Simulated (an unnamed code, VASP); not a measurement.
## Two plane-wave programs on CaF2

```
CELL_PARAMETERS angstrom
3.95830 0.00000 0.00000
0.00000 3.95830 0.00000
0.00000 0.00000 2.71249
ATOMIC_POSITIONS crystal
Ca 0.00000 0.00000 0.50000
F 0.00000 0.50000 0.00000
F 0.50000 0.00000 0.00000
```

Alike in both runs: task single point; functional PBE; k mesh 8 × 8 × 8; occupations gaussian, width 0.05 eV; no spin polarisation.

```csv
,VASP,unnamed code
version,VASP 6.6.1,unnamed code
potentials or method,"VASP PAW PBE potentials, release 64 (Ca_sv, F)","scalar-relativistic, plane waves, PAW"
plane-wave cutoff (eV),520,420
valence electrons in the cell,24,24
```

VASP gave:

```
gap on the k mesh at the Fermi level (eV)       : 4.69
least direct gap on the mesh (eV)               : 5.03
pressure (GPa)                                  : 1.1
largest component of the traceless stress (GPa) : 20.65
```

Estimate the unnamed code's values.

gap on the k mesh at the Fermi level (eV): 4.70; least direct gap on the mesh (eV): 5.04; pressure (GPa): 0.8; largest component of the traceless stress (GPa): 20.54.

The functional is the same, so the differences come from potentials, cutoffs and numerics.

A k mesh can miss the band edges.
